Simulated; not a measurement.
Input and command of a calculation (plane waves; scalar-relativistic PAW potentials unless the input names others):

```yaml
crystal:
  lattice:
    - [0.0, 2.6870556022, 2.8117128208]
    - [2.6870556022, 0.0, 2.8117128208]
    - [2.6870556022, 2.6870556022, 0.0]
  atoms:
    - { symbol: In, position: [0.0, 0.0, 0.0] }
    - { symbol: P, position: [0.5, 0.5, 0.5] }
basis:
  ecutwfc: 420
kpoints:
  mp_grid: { grid: [18, 18, 18] }
hamiltonian:
  xc: pbe96
scf:
  occupations: { method: gaussian, width: 0.15 }
  max_iter: 60
output:
  forces: true
  eigenvalues: true
  stress: true
```

```bash
dft run input.yaml --threads 2 --pin off --max-ram 5120MiB --backend cpu --events-out ev --progress --plain --runs-dir out
```

Problem. What will the program do with this input?

Solution. The program refuses it, because of an unknown functional (hamiltonian.xc: "pbe" → "pbe96"). With the sound run's settings it is accepted.

Abridged log:
```
Error: YAML parse error: error: line 14 column 7: hamiltonian.xc: unknown variant `pbe96`, expected one of `lda`, `lda-pw`, `pw92`, `pbe`, `pbesol`, `rpbe`, `revpbe`, `blyp`, `pbe0`, `revpbe0`, `b3lyp`, `b3lyp5`, `hse06`, `wpbeh`, `hiss`, `lc_wpbe`, `cam_b3lyp`, `hf`, `r2scan`, `r2scanh`, `r2scan0`, `r2scan50`
  --> <input>:14:7
   |
12 |   mp_grid: { grid: [18, 18, 18] }
13 | hamiltonian:
14 |   xc: pbe96
   |       ^ hamiltonian.xc: unknown variant `pbe96`, expected one of `lda`, `lda-pw`, `pw92`, `pbe`, `pbesol`, `rpbe`, `revpbe`, `blyp`, `pbe0`, `revpbe0`, `b3lyp`, `b3lyp5`, `hse06`, `wpbeh`, `hiss`, `lc_wpbe`, `cam_b3lyp`, `hf`, `r2scan`, `r2scanh`, `r2scan0`, `r2scan50`
15 | scf:
16 |   occupations: { method: gaussian, width: 0.15 }
   |
```